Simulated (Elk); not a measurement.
## One input, then a changed one: In2Au

First run: DFT, PBE, all-electron APW+lo, core hole, Dirac cores, scalar-relativistic bands (Elk 11.2.3 with local patches).

Command: `OMP_NUM_THREADS=1 elk` It took 27 s on 1 thread of Intel(R) Xeon(R) Platinum 8488C (Sapphire Rapids), on a shared host, peak memory 0.08 GiB.

```
tasks
  0

xctype
  20

rgkmax
  7.0

gmaxvr
  12.0

lmaxapw
  8

lmaxo
  6

lmaxi
  3

nrmtscf
  1.5

nempty
  5

epspot
  1e-06

epsengy
  1e-05

maxscl
  120

lradstp
  4

swidth
  0.003

sppath
  './'

avec
  0.00000000000 6.14349963116 6.14349963116
  6.14349963116 0.00000000000 6.14349963116
  6.14349963116 6.14349963116 0.00000000000

atoms
  3
  'In_h1.in'
  1
  0.250000000000 0.250000000000 0.250000000000   0.000 0.000 0.000
  'In.in'
  1
  0.750000000000 0.750000000000 0.750000000000   0.000 0.000 0.000
  'Au.in'
  1
  0.000000000000 0.000000000000 0.000000000000   0.000 0.000 0.000

ngridk
  7 7 7
```

In_h1.in (head):

```
 'In_h1'    : spsymb
  -49.0000    : spzn
  0.285714E-06    2.4300    54.7600    600    : rminsp, rmt, rmaxsp, nrmt
  16                                        : nstsp
   1   0   1   2.00000  T    : nsp, lsp, ksp, occsp, spcore
   2   0   1   2.00000  T
   2   1   1   2.00000  T
   2   1   2   4.00000  T
   3   0   1   2.00000  T
   3   1   1   2.00000  T
   3   1   2   3.00000  T
   3   2   2   4.00000  T
   3   2   3   6.00000  T
   4   0   1   2.00000  T
   4   1   1   2.00000  F
   4   1   2   4.00000  F
   4   2   2   4.00000  F
   4   2   3   6.00000  F
   5   0   1   2.00000  F
   5   1   1   2.00000  F
```

The cell is entry 9009001 of the Crystallography Open Database, unrelaxed.

This run: hole of 1 electron in 3p3/2 of atom 1 (In).

It converges in 18 loops, with a charge error of 0.0013 e.

The input is then changed:

```diff
# blocks are written on one line here
-lmaxapw: 8
+lmaxapw: 10
-epspot: 1e-06
+epspot: 1e-05
-swidth: 0.003
+swidth: 0.0005
```

Predict the outcome of the changed run.

It converges in 18 loops, with a total energy (smearing term included) +10.0 meV/atom against the first run's, with a charge error of 0.0014 e. More than one line changes, and not each need have an effect.
